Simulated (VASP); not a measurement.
## MnH2O2 (Pyrochroite) under changes of volume

One of the cells (8.360 Å³/atom); the others are scaled copies at fixed shape and fractional positions:

```
CELL_PARAMETERS angstrom
3.27152 0.00000 0.00000
-1.63576 2.83322 0.00000
0.00000 0.00000 4.50967
ATOMIC_POSITIONS crystal
Mn 0.00000 0.00000 0.00000
O 0.66667 0.33333 0.77400
O 0.33333 0.66667 0.22600
H 0.66667 0.33333 0.55400
H 0.33333 0.66667 0.44600
```

- Program: VASP 6.6.1
- Functional: PBE
- Potentials or basis: VASP PAW PBE potentials, release 64 (Mn_pv, O, H)
- Cutoff: 520 eV
- k mesh: 9 × 9 × 6
- Occupations: fermi-dirac, width 0.05 eV
- Spin: collinear spin, ferromagnetic start
- Starting moments: [4.0, 0.0, 0.0, 0.0, 0.0] μB

```tsv
volume (Å³/atom)	energy over the lowest point (meV/atom)	pressure (GPa)	gap on the mesh (eV)	largest force (eV/Å)
7.704	73.51	22.9	0.28	0.901
7.868	51.97	18.6	0.28	1.027
8.032	?	?	?	?
8.360	11.00	7.9	0.30	1.375
8.524	4.08	5.0	0.31	1.481
8.688	0.00	2.4	0.32	1.583
```

Problem. What does the run at 8.032 Å³/atom give?

Solution. Energy over the lowest point 34.62 meV/atom; pressure 14.7 GPa; gap on the mesh 0.29 eV; largest force 1.148 eV/Å.

Worked out: A Birch-Murnaghan fit of order 3 (a polynomial in V^(-2/3)) to the other rows has its minimum at 8.87 Å³/atom, just outside them, with B0 = V·E''(V) = 124 GPa and B' = 4.0 at fixed shape and positions, which overstates the stiffness. It gives 34.62 meV/atom at 8.032 Å³/atom, against the run's 34.62, and -dE/dV = 15.0 GPa, against 14.7. A straight line through the other rows of the gap, of slope 0.338 eV per unit of ln V, gives 0.29 eV, against the run's 0.29.

Energies are extrapolated to zero smearing.

Caveats: an odd mesh through Γ misses points on the zone boundary, where band edges often lie; a cell with one magnetic atom can't hold antiferromagnetic order, which such compounds often take; forces of over 1 eV/Å show positions far from the minimum, so gaps and moduli don't describe the material at rest (some runs).

Timing: 6 timed runs behind this (PBE equation of state; inputs of 5 atoms) took 68 s to 1.9 min of wall time each (median 76 s), on one MPI rank of AMD EPYC 9R45 (Zen 5). Launch command: `mpirun -np 1 vasp_std > vasp.out`. The hosts were shared, so the times are rough.
